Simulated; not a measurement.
PdRh: the effect of functional

PdRh:

```
CELL_PARAMETERS angstrom
1.36057 0.78553 4.43449
-1.36057 0.78553 4.43449
0.00000 -1.57106 4.43449
ATOMIC_POSITIONS crystal
Pd 0.00000 0.00000 0.00000
Rh 0.50000 0.50000 0.50000
```

The cell comes from a database or a generator and needn't be the stable form of this composition.

The cell isn't the ideal one: volume scaled by 0.96.

Alike in all runs:

```yaml
Program: an electronic-structure code
Task: single point
Potentials_or_basis: built-in PAW
k_mesh: 11 × 11 × 11
Occupations: fermi-dirac, width 0.05 eV
Spin: no spin polarisation
```

| functional | cutoff | pressure (GPa) |
| --- | --- | --- |
| LDA | 420 eV (not typed: the program's choice for these potentials) | -9.3 |
| PBEsol | 420 eV (not typed: the program's choice for these potentials) | ? |
| r2SCAN | 500 eV (not typed: the program's choice for these potentials) | 1.3 |

**Question.** What does the run with functional PBEsol give?

**Answer.** Pressure -3.3 GPa.

Caveats: the PAW data sets come from PBE, with cores solved anew for the run's functional, which leaves a small shift of forces and pressure.

Runs at the PBE level aren't shown here.

Wall time of the runs with 2 atoms in the input: LDA single point, 3.1 s; PBEsol single point, 5.5 s; r2SCAN single point, 8.6 s. They ran on one thread of Intel Xeon at 2.3 GHz. Each time covers all that its run computed. The hosts were shared, so the times are rough. The program was a development build.
